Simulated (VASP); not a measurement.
# Cu2O (Pn-3m) in VASP: settings compared, part 2 of 2

VASP 6.6.1. Earlier steps stand in the parts before.

## (3) Band structure, r2SCAN

Contents of INCAR:

```
SYSTEM = Cu2O
ALGO = Normal
EDIFF = 1E-6
ENCUT = 520
ISIF = 2
ISMEAR = 0
KPAR = 2
LASPH = .TRUE.
LCHARG = .FALSE.
LMAXMIX = 4
LMIXTAU = .TRUE.
LREAL = .FALSE.
LWAVE = .FALSE.
METAGGA = R2SCAN
NBANDS = 37
NELM = 80
PREC = Accurate
SIGMA = 0.03
```

Contents of KPOINTS:

```
k-points
0
G
  6 6 6
  0 0 0
```

Contents of POSCAR:

```
Cu2O                                    
1.0
    4.2311326687      0.0000000000      0.0000000000
    0.0000000000      4.2311326687      0.0000000000
    0.0000000000      0.0000000000      4.2311326687
  Cu              O             
     4     2
Direct
     0.2500000000000000    0.2500000000000000    0.2500000000000000
     0.2500000000000000    0.7500000000000000    0.7500000000000000
     0.7500000000000000    0.7500000000000000    0.2500000000000000
     0.7500000000000000    0.2500000000000000    0.7500000000000000
     0.0000000000000000    0.0000000000000000    0.0000000000000000
     0.5000000000000000    0.5000000000000000    0.5000000000000000
```

Contents of KPOINTS_OPT:

```
explicit points
94
Reciprocal
 0.0000000000  0.0000000000  0.0000000000 1
 0.0000000000  0.0357142857  0.0000000000 1
 0.0000000000  0.0714285714  0.0000000000 1
 0.0000000000  0.1071428571  0.0000000000 1
 0.0000000000  0.1428571429  0.0000000000 1
 0.0000000000  0.1785714286  0.0000000000 1
 0.0000000000  0.2142857143  0.0000000000 1
 0.0000000000  0.2500000000  0.0000000000 1
 0.0000000000  0.2857142857  0.0000000000 1
 0.0000000000  0.3214285714  0.0000000000 1
 0.0000000000  0.3571428571  0.0000000000 1
 0.0000000000  0.3928571429  0.0000000000 1
 0.0000000000  0.4285714286  0.0000000000 1
 0.0000000000  0.4642857143  0.0000000000 1
 0.0000000000  0.5000000000  0.0000000000 1
 0.0000000000  0.5000000000  0.0000000000 1
 0.0357142857  0.5000000000  0.0000000000 1
 0.0714285714  0.5000000000  0.0000000000 1
 0.1071428571  0.5000000000  0.0000000000 1
 0.1428571429  0.5000000000  0.0000000000 1
 0.1785714286  0.5000000000  0.0000000000 1
 0.2142857143  0.5000000000  0.0000000000 1
 0.2500000000  0.5000000000  0.0000000000 1
 0.2857142857  0.5000000000  0.0000000000 1
 0.3214285714  0.5000000000  0.0000000000 1
 0.3571428571  0.5000000000  0.0000000000 1
 0.3928571429  0.5000000000  0.0000000000 1
 0.4285714286  0.5000000000  0.0000000000 1
 0.4642857143  0.5000000000  0.0000000000 1
 0.5000000000  0.5000000000  0.0000000000 1
 0.5000000000  0.5000000000  0.0000000000 1
 0.4642857143  0.4642857143  0.0000000000 1
 0.4285714286  0.4285714286  0.0000000000 1
 0.3928571429  0.3928571429  0.0000000000 1
 0.3571428571  0.3571428571  0.0000000000 1
 0.3214285714  0.3214285714  0.0000000000 1
 0.2857142857  0.2857142857  0.0000000000 1
 0.2500000000  0.2500000000  0.0000000000 1
 0.2142857143  0.2142857143  0.0000000000 1
 0.1785714286  0.1785714286  0.0000000000 1
 0.1428571429  0.1428571429  0.0000000000 1
 0.1071428571  0.1071428571  0.0000000000 1
 0.0714285714  0.0714285714  0.0000000000 1
 0.0357142857  0.0357142857  0.0000000000 1
 0.0000000000  0.0000000000  0.0000000000 1
 0.0000000000  0.0000000000  0.0000000000 1
 0.0357142857  0.0357142857  0.0357142857 1
 0.0714285714  0.0714285714  0.0714285714 1
 0.1071428571  0.1071428571  0.1071428571 1
 0.1428571429  0.1428571429  0.1428571429 1
 0.1785714286  0.1785714286  0.1785714286 1
 0.2142857143  0.2142857143  0.2142857143 1
 0.2500000000  0.2500000000  0.2500000000 1
 0.2857142857  0.2857142857  0.2857142857 1
 0.3214285714  0.3214285714  0.3214285714 1
 0.3571428571  0.3571428571  0.3571428571 1
 0.3928571429  0.3928571429  0.3928571429 1
 0.4285714286  0.4285714286  0.4285714286 1
 0.4642857143  0.4642857143  0.4642857143 1
 0.5000000000  0.5000000000  0.5000000000 1
 0.5000000000  0.5000000000  0.5000000000 1
 0.4642857143  0.5000000000  0.4642857143 1
 0.4285714286  0.5000000000  0.4285714286 1
 0.3928571429  0.5000000000  0.3928571429 1
 0.3571428571  0.5000000000  0.3571428571 1
 0.3214285714  0.5000000000  0.3214285714 1
 0.2857142857  0.5000000000  0.2857142857 1
 0.2500000000  0.5000000000  0.2500000000 1
 0.2142857143  0.5000000000  0.2142857143 1
 0.1785714286  0.5000000000  0.1785714286 1
 0.1428571429  0.5000000000  0.1428571429 1
 0.1071428571  0.5000000000  0.1071428571 1
 0.0714285714  0.5000000000  0.0714285714 1
 0.0357142857  0.5000000000  0.0357142857 1
 0.0000000000  0.5000000000  0.0000000000 1
 0.5000000000  0.5000000000  0.0000000000 1
 0.5000000000  0.5000000000  0.0357142857 1
 0.5000000000  0.5000000000  0.0714285714 1
 0.5000000000  0.5000000000  0.1071428571 1
 0.5000000000  0.5000000000  0.1428571429 1
 0.5000000000  0.5000000000  0.1785714286 1
 0.5000000000  0.5000000000  0.2142857143 1
 0.5000000000  0.5000000000  0.2500000000 1
 0.5000000000  0.5000000000  0.2857142857 1
 0.5000000000  0.5000000000  0.3214285714 1
 0.5000000000  0.5000000000  0.3571428571 1
 0.5000000000  0.5000000000  0.3928571429 1
 0.5000000000  0.5000000000  0.4285714286 1
 0.5000000000  0.5000000000  0.4642857143 1
 0.5000000000  0.5000000000  0.5000000000 1
 0.0000000000  0.0000000000  0.0000000000 1
 0.5000000000  0.5000000000  0.0000000000 1
 0.5000000000  0.5000000000  0.5000000000 1
 0.0000000000  0.5000000000  0.0000000000 1
```

Potentials or basis: VASP PAW PBE potentials, release 64 (Cu, O).

The run is started by

```bash
$ cat potpaw_PBE.64/Cu/POTCAR potpaw_PBE.64/O/POTCAR > POTCAR
$ mpirun -np 2 vasp_std > vasp.out
```

It took 2.8 min on 2 MPI ranks of AMD EPYC 9R45 (Zen 5), shared host; peak memory 0.19 GiB.

Results (log left out):

```
Free energy             : -58.1946 eV
Pressure                : 2.6 GPa
Band gap on the k mesh  : 0.81 eV, direct
Band gap along the path : 0.81 eV, direct
```

Levels at the corners of the path, in eV from the valence-band top:
| point | band 24 | band 25 | band 26 | band 27 | band 28 | band 29 | band 30 | band 31 | band 32 | band 33 |
| --- | --- | --- | --- | --- | --- | --- | --- | --- | --- | --- |
| Γ | -1.70 | -1.70 | 0.00 | 0.00 | 0.00 | 0.81 | 1.44 | 1.44 | 8.59 | 8.59 |
| X | -1.82 | -1.32 | -1.32 | -0.39 | -0.39 | 2.58 | 2.58 | 4.53 | 4.53 | 8.01 |
| X | -1.82 | -1.32 | -1.32 | -0.39 | -0.39 | 2.58 | 2.58 | 4.53 | 4.53 | 8.01 |
| M | -1.60 | -1.33 | -1.33 | -0.68 | -0.68 | 2.22 | 2.22 | 4.20 | 4.20 | 7.30 |
| M | -1.60 | -1.33 | -1.33 | -0.68 | -0.68 | 2.22 | 2.22 | 4.20 | 4.20 | 7.30 |
| Γ | -1.70 | -1.70 | 0.00 | 0.00 | 0.00 | 0.81 | 1.44 | 1.44 | 8.59 | 8.59 |
| Γ | -1.70 | -1.70 | 0.00 | 0.00 | 0.00 | 0.81 | 1.44 | 1.44 | 8.59 | 8.59 |
| R | -1.75 | -0.96 | -0.61 | -0.61 | -0.61 | 2.71 | 2.71 | 2.71 | 5.34 | 5.34 |
| R | -1.75 | -0.96 | -0.61 | -0.61 | -0.61 | 2.71 | 2.71 | 2.71 | 5.34 | 5.34 |
| X | -1.82 | -1.32 | -1.32 | -0.39 | -0.39 | 2.58 | 2.58 | 4.53 | 4.53 | 8.01 |
| M | -1.60 | -1.33 | -1.33 | -0.68 | -0.68 | 2.22 | 2.22 | 4.20 | 4.20 | 7.30 |
| R | -1.75 | -0.96 | -0.61 | -0.61 | -0.61 | 2.71 | 2.71 | 2.71 | 5.34 | 5.34 |

Caveat: the PAW data sets were made with another functional, which shifts forces and pressure a little.

## (4) Band structure, TB-mBJ

POSCAR is that of step 3.

Contents of INCAR.step1:

```
SYSTEM = Cu2O
ALGO = Normal
EDIFF = 1E-5
ENCUT = 520
GGA = PE
ISIF = 2
ISMEAR = 0
KPAR = 2
LASPH = .TRUE.
LCHARG = .FALSE.
LMAXMIX = 4
LREAL = .FALSE.
LWAVE = .TRUE.
NBANDS = 37
NELM = 80
PREC = Accurate
SIGMA = 0.03
```

Contents of INCAR.step2:

```
SYSTEM = Cu2O
ALGO = Normal
EDIFF = 1E-6
ENCUT = 520
ISIF = 2
ISMEAR = 0
ISTART = 1
KPAR = 2
LASPH = .TRUE.
LCHARG = .FALSE.
LMAXMIX = 4
LREAL = .FALSE.
LWAVE = .FALSE.
METAGGA = MBJ
NBANDS = 37
NELM = 80
PREC = Accurate
SIGMA = 0.03
```

KPOINTS is that of step 3.

KPOINTS_OPT is that of step 3.

The run is started by

```bash
$ cat potpaw_PBE.64/Cu/POTCAR potpaw_PBE.64/O/POTCAR > POTCAR
$ cp INCAR.step1 INCAR
$ mpirun -np 2 vasp_std > vasp.out
$ cp INCAR.step2 INCAR
$ mpirun -np 2 vasp_std > vasp.out
```

It took 1.8 min on 2 MPI ranks of AMD EPYC 9R45 (Zen 5), shared host; peak memory 0.21 GiB.

Results (log left out):

| Property | Result |
| --- | --- |
| Band gap on the k mesh | 0.84 eV, direct |
| Band gap along the path | 0.84 eV, direct |

Levels at the corners of the path, in eV from the valence-band top:
| point | band 26 | band 27 | band 28 | band 29 | band 30 | band 31 |
| --- | --- | --- | --- | --- | --- | --- |
| Γ | 0.00 | 0.00 | 0.00 | 0.84 | 1.75 | 1.75 |
| X | -1.51 | -0.32 | -0.32 | 2.52 | 2.52 | 4.73 |
| X | -1.51 | -0.32 | -0.32 | 2.52 | 2.52 | 4.73 |
| M | -1.52 | -0.61 | -0.61 | 2.37 | 2.37 | 4.17 |
| M | -1.52 | -0.61 | -0.61 | 2.37 | 2.37 | 4.17 |
| Γ | 0.00 | 0.00 | 0.00 | 0.84 | 1.75 | 1.75 |
| Γ | 0.00 | 0.00 | 0.00 | 0.84 | 1.75 | 1.75 |
| R | -0.57 | -0.57 | -0.57 | 2.86 | 2.86 | 2.86 |
| R | -0.57 | -0.57 | -0.57 | 2.86 | 2.86 | 2.86 |
| X | -1.51 | -0.32 | -0.32 | 2.52 | 2.52 | 4.73 |
| M | -1.52 | -0.61 | -0.61 | 2.37 | 2.37 | 4.17 |
| R | -0.57 | -0.57 | -0.57 | 2.86 | 2.86 | 2.86 |

Caveat: the PAW data sets were made with another functional, which shifts forces and pressure a little.

## (5) Overview

```csv
level,gap on the mesh (eV),pressure (GPa)
PBEsol,0.55,0.2
r2SCAN,0.81,2.6
TB-mBJ,0.84,-
```

Alike in all rows: task band structure; potentials or basis VASP PAW PBE potentials, release 64 (Cu, O); no spin polarisation; cell as given; k mesh 6 × 6 × 6; cutoff (eV) 520; smearing gaussian 0.03 eV.

On the cell as given the gap runs from 0.55 eV (PBEsol) to 0.84 eV (TB-mBJ).

Caveats: the PAW data sets were made with another functional, which shifts forces and pressure a little.

Total energies depend on the potentials used, so only differences within one code and one set of settings carry meaning.

## (6) Comparison with measurements

Step 2. Against the measured gap of Cu2O, 2.17 eV (direct; quoted in “Importance of surface oxygen vacancies for ultrafast hot carrier relaxation and transport in Cu2O”, 2021, arxiv:2103.03167), the calculated 0.55 eV is off by -1.62 eV. So large a miss can be the level of theory's own, or it may mean another phase, state or a wrong row. The value is that of PBEsol, without temperature or zero-point motion. Semilocal functionals fall short of measured gaps as a rule.

Step 3. Against the measured gap of Cu2O, 2.17 eV (direct; quoted in “Importance of surface oxygen vacancies for ultrafast hot carrier relaxation and transport in Cu2O”, 2021, arxiv:2103.03167), the calculated 0.81 eV is off by -1.36 eV. So large a miss can be the level of theory's own, or it may mean another phase, state or a wrong row. The value is that of r2SCAN, without temperature or zero-point motion.

Step 4. Against the measured gap of Cu2O, 2.17 eV (direct; quoted in “Importance of surface oxygen vacancies for ultrafast hot carrier relaxation and transport in Cu2O”, 2021, arxiv:2103.03167), the calculated 0.84 eV is off by -1.33 eV. So large a miss can be the level of theory's own, or it may mean another phase, state or a wrong row. The value is that of TB-mBJ, without temperature or zero-point motion.
